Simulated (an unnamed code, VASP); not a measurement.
Given: the input of a run of VASP 6.6.1 on VH2.

The input INCAR:

```
ALGO = Normal
EDIFF = 1E-7
ENCUT = 520
GGA = PE
ISIF = 2
ISMEAR = -1
ISPIN = 2
LASPH = T
LCHARG = F
LMAXMIX = 4
LORBIT = 11
LREAL = F
LWAVE = F
MAGMOM = 2 0 0
NBANDS = 18
NELM = 150
PREC = Accurate
SIGMA = 0.05
```

The input KPOINTS:

```
k-points
0
Gamma
  11 11 11
```

Contents of POSCAR:

```
VH2
1.0
    0.0000000000      2.1355000000      2.1355000000
    2.1355000000      0.0000000000      2.1355000000
    2.1355000000      2.1355000000      0.0000000000
V H
1 2
Direct
    0.0000000000      0.0000000000      0.0000000000
    0.7500000000      0.7500000000      0.7500000000
    0.2500000000      0.2500000000      0.2500000000
```

Potentials or basis: VASP PAW PBE potentials, release 64 (V_sv, H).

Launch:

```sh
$ cat potpaw_PBE.64/V_sv/POTCAR potpaw_PBE.64/H/POTCAR > POTCAR
$ mpirun -np 1 vasp_std > vasp.out
```

Problem. Translate it to the unnamed code. Potentials there: unnamed-code PAW.

Solution. As run (the cutoff follows the program's own potentials):

The input input.yaml:

```yaml
crystal:
  lattice:
    - [0.0, 2.1355, 2.1355]
    - [2.1355, 0.0, 2.1355]
    - [2.1355, 2.1355, 0.0]
  atoms:
    - { symbol: V, position: [0.0, 0.0, 0.0], spin: 2.0 }
    - { symbol: H, position: [0.75, 0.75, 0.75] }
    - { symbol: H, position: [0.25, 0.25, 0.25] }
hamiltonian:
  xc: pbe
  pseudopotentials: { kind: paw }
magnetization:
  spin_polarized: true
kpoints:
  mp_grid: { grid: [11, 11, 11] }
scf:
  occupations: { method: fermi_dirac, width: 0.05 }
output:
  forces: true
  stress: true
  eigenvalues: true
```

Potentials or basis: unnamed-code PAW.

The run is started by

```bash
$ dft run input.yaml --threads 2 --pin off --max-ram 5120MiB --backend cpu --events-out ev --progress --plain --runs-dir out
```

Both were run:

|  | VASP | unnamed code | unnamed code less VASP |
| --- | --- | --- | --- |
| gap on the k mesh at the Fermi level (eV) | none | none | - |
| pressure (GPa) | -6.8 | -6.9 | -0.06 |
| net moment per atom (μB) | 0.00 | 0.00 | 0.000 |

A gap of «none» marks a metal or a gap that the smearing closes.

Caveats: the pressure holds a Pulay correction of +0.3 GPa for the finite cutoff (unnamed code); the starting moments weren't kept (unnamed code).

How long it took:

|  | VASP | unnamed code |
| --- | --- | --- |
| wall time | not given | 1.9 s |
| run on | 1 core | 2 threads |
| processor | Intel Xeon Platinum 8559C (Emerald Rapids) | Arm Neoverse V2 |
| launch command | `mpirun -np 1 vasp_std > vasp.out` | `dft run input.yaml --threads 2 --pin off --max-ram 5120MiB --backend cpu --events-out ev --progress --plain --runs-dir out` |

Each run was timed once on a shared host, so it is rough. A run may also have computed things that aren't shown. The unnamed code was a development build.
